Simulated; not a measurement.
input.yaml

```yaml
crystal:
  lattice:
    - [4.9165578074, 0.0, 0.0]
    - [-2.4582789037, 4.2578639604, 0.0]
    - [0.0, 0.0, 5.4316252501]
  atoms:
    - { symbol: Si, position: [0.0, 0.46879823, 0.33333333] }
    - { symbol: Si, position: [0.53120177, 0.53120177, 0.0] }
    - { symbol: Si, position: [0.46879823, 0.0, 0.66666667] }
    - { symbol: O, position: [0.14453836, 0.73143979, 0.5478196] }
    - { symbol: O, position: [0.58690143, 0.85546164, 0.88115293] }
    - { symbol: O, position: [0.26856021, 0.41309857, 0.21448627] }
    - { symbol: O, position: [0.41309857, 0.26856021, 0.78551373] }
    - { symbol: O, position: [0.85546164, 0.58690143, 0.11884707] }
    - { symbol: O, position: [0.73143979, 0.14453836, 0.4521804] }
basis:
  ecutwfc: 420
kpoints:
  mp_grid: { grid: [6, 6, 4] }
hamiltonian:
  xc: pbe
scf:
  occupations: { method: gaussian, width: 0.1 }
output:
  forces: true
  stress: true
  eigenvalues: true
```

Launched with
```bash
dft run input.yaml --threads 2 --pin off --max-ram 5120MiB --backend cpu --events-out ev --progress --plain --runs-dir out
```

Computed with DFT PBE, scalar-relativistic, plane waves, PAW.

Part of what the program printed, abridged:

```
Pseudopotentials: kind: paw
Pseudopotential: Si, paw, valence charge 4, recommended cutoff 420 eV (normal)
Pseudopotential: O, paw, valence charge 6, recommended cutoff 420 eV (normal)
Functional definition: PBE
Crystal: 9 atoms, lattice volume = 113.706 Å³
Basis set: ecut = 420 eV, 2209 PW (Γ), exchange–correlation on 72×72×80 points (8 copies of the dense FFT grid, shifted against one another)
Bands: 33, of which v1, the nominal top of the filled ones, is band 24 counted from 1 (23 counted from 0)
Symmetry: 6 space group operations
Space group: P3221 (ITA 154), of the structure as read, at distance tolerance 4.8e-5 Å
k-points: 24 of 144 (time reversal used)
Initial density: superposition of atomic densities (neutral atoms: chi_scale 0, normalization atom), corrected by the library's trained network
Initial wavefunctions: pseudopotential atomic-orbital guess
Functional: x = pbe(κ = 0.804, μ = 0.21951497), c = pbe(β = 0.06672455)
SCF iter   1: F=—  HF=-5322.149482 eV  |F-HF|=—  |Δ(HF+E_count)|=         —  Δρ=1.35e-3  dr2=1.10e-3  ethr=1.77e-3  ⟨swp⟩=6.7  Hψ=4360  notcnv=0  defer=6
SCF iter   2: F=—  HF=-5322.151500 eV  |F-HF|=—  |Δ(HF+E_count)|=   2.02e-3  Δρ=5.95e-4  dr2=1.37e-4  ethr=2.29e-6  ⟨swp⟩=2.5  Hψ=1566  notcnv=0  defer=6
SCF iter   3: F=—  HF=-5322.151936 eV  |F-HF|=—  |Δ(HF+E_count)|=   4.36e-4  Δρ=2.57e-4  dr2=3.36e-5  ethr=2.86e-7  ⟨swp⟩=2.2  Hψ=1194  notcnv=0  defer=2
automatic band count: iteration 3 solves 32 bands in place of 33: the levels show a gap, and the empty bands left out lie too high to hold charge; the band table lists the bands solved (type scf.n_extra_bands for more)
SCF iter   4: F=—  HF=-5322.152041 eV  |F-HF|=—  |Δ(HF+E_count)|=   1.05e-4  Δρ=3.79e-5  dr2=1.35e-6  ethr=7.01e-8  ⟨swp⟩=2.0  Hψ=1308  notcnv=0  defer=2
SCF iter   5: F=—  HF=-5322.152044 eV  |F-HF|=—  |Δ(HF+E_count)|=   2.62e-6  Δρ=1.10e-5  dr2=1.67e-7  ethr=2.82e-9  ⟨swp⟩=2.2  Hψ=1168  notcnv=0  defer=2
SCF iter   6: F=-5322.152044 eV  HF=-5322.152044 eV  |F-HF|=1.06e-8  |Δ(HF+E_count)|=   4.50e-7  Δρ=2.12e-6  dr2=4.19e-9  ethr=2.08e-10  ⟨swp⟩=9.1  Hψ=3527  notcnv=0
SCF 1 converged in 6 iterations: F = -5322.152044 eV  dr2 = 4.19e-9
SCF converged after 6 iterations
Free energy (F): -5322.152044 eV
Harris-Foulkes:  -5322.152044 eV  (|F-HF|=1.06e-8)
Internal energy: -5322.152044 eV  (E = F + TS)
E sigma→0 (E₀):  -5322.152044 eV
Fermi energy:    5.466937 eV
--- Per-component energies (eV) ---
  E_band       = -206.591363
  E_kinetic    = 1209.573492
  E_local      = -2955.462081  (includes V_loc(G=0)·N_el)
  E_nonlocal   = 361.078208
  E_hartree    = 1060.209405
  E_xc         = -613.385290
  E_vxc        = -712.054778  (∫ρ·V_xc dr)
  E_paw        = -2494.084273  (= ΣΔE_a)
  E_vpaw       = -230.160852  (= ΣTr[D̂ρ^β])
  E_aug_tail   = 0.015651  (compensation charges beyond the density's cutoff)
  E_ewald      = -1890.097155
  E_smearing   =  0.000000  (= −TS)
--- Forces (eV/Å), atoms counted from 1 ---
  atom   1  Si    -0.02523658     0.04371104     0.00000000
  atom   2  Si    -0.02523658    -0.04371104     0.00000000
  atom   3  Si     0.05047316     0.00000000     0.00000000
  atom   4  O     -0.24435730     0.01317415     0.14427512
  atom   5  O      0.13358779     0.20503255     0.14427512
  atom   6  O      0.11076950    -0.21820670     0.14427512
  atom   7  O     -0.24435730    -0.01317415    -0.14427512
  atom   8  O      0.11076950     0.21820670    -0.14427512
  atom   9  O      0.13358779    -0.20503255    -0.14427512
--- Stress (GPa, compression-positive) ---
        5.621461       0.000000       0.000000
        0.000000       5.621461       0.000000
        0.000000       0.000000       5.429733
  P = ⅓ Tr σ = 5.5576 GPa (55.576 kbar)
--- Band table (eV; the first three rows and the last of 24) ---
  k-point 0: bands = ["-16.8913", "-15.3783", "-15.3783", "-14.7238", "-14.7006", "-14.7006", "-5.7105", "-5.7105", "-2.8966", "-2.8684", "-2.6860", "-2.6860", "-0.4189", "-0.4189", "-0.1794", "0.0541", "1.0276", "1.0276", "1.0542", "1.4911", "1.4911", "1.8153", "2.1904", "2.1904", "8.4399", "11.7883", "11.7883", "12.2276", "12.2276", "13.4474", "14.1198", "14.7028"]
  k-point 1: bands = ["-16.7708", "-15.9296", "-14.9288", "-14.7230", "-14.7133", "-14.6863", "-6.4987", "-4.6818", "-3.1253", "-2.9720", "-2.9353", "-2.3092", "-0.4901", "-0.1935", "-0.1035", "0.2472", "0.7515", "0.9108", "1.0074", "1.0212", "1.4303", "1.9648", "2.2730", "2.4005", "9.0370", "11.5851", "11.7176", "11.7608", "12.6847", "13.2521", "13.6897", "14.6343"]
  k-point 2: bands = ["-16.4295", "-16.4295", "-14.7511", "-14.7202", "-14.7202", "-14.6798", "-6.7964", "-3.7284", "-3.7284", "-3.0557", "-3.0557", "-2.1062", "-0.2048", "-0.2048", "-0.1280", "0.5044", "0.5044", "0.6903", "0.6903", "0.9836", "1.3046", "2.2792", "2.2792", "2.4028", "10.3875", "10.3875", "11.5471", "12.1933", "12.1933", "13.1438", "14.0784", "14.0784"]
  k-point 23: bands = ["-16.3088", "-15.6782", "-15.6782", "-14.8157", "-14.7605", "-14.7605", "-5.1621", "-5.1621", "-4.0178", "-2.5913", "-2.5913", "-2.4487", "-0.7598", "-0.2970", "-0.2970", "0.5605", "0.5605", "0.5841", "1.5307", "1.5635", "1.5635", "1.7353", "1.9240", "1.9240", "11.3976", "12.2496", "12.2496", "12.5540", "12.5540", "12.7169", "13.4435", "13.4435"]
```

The calculation finished and met its thresholds.

Time: 3.2 s on 2 threads of Intel(R) Xeon(R) Platinum 8175M CPU @ 2.50GHz (Skylake/Cascade Lake), on a shared host, peak memory 0.42 GiB.

The k mesh is coarse.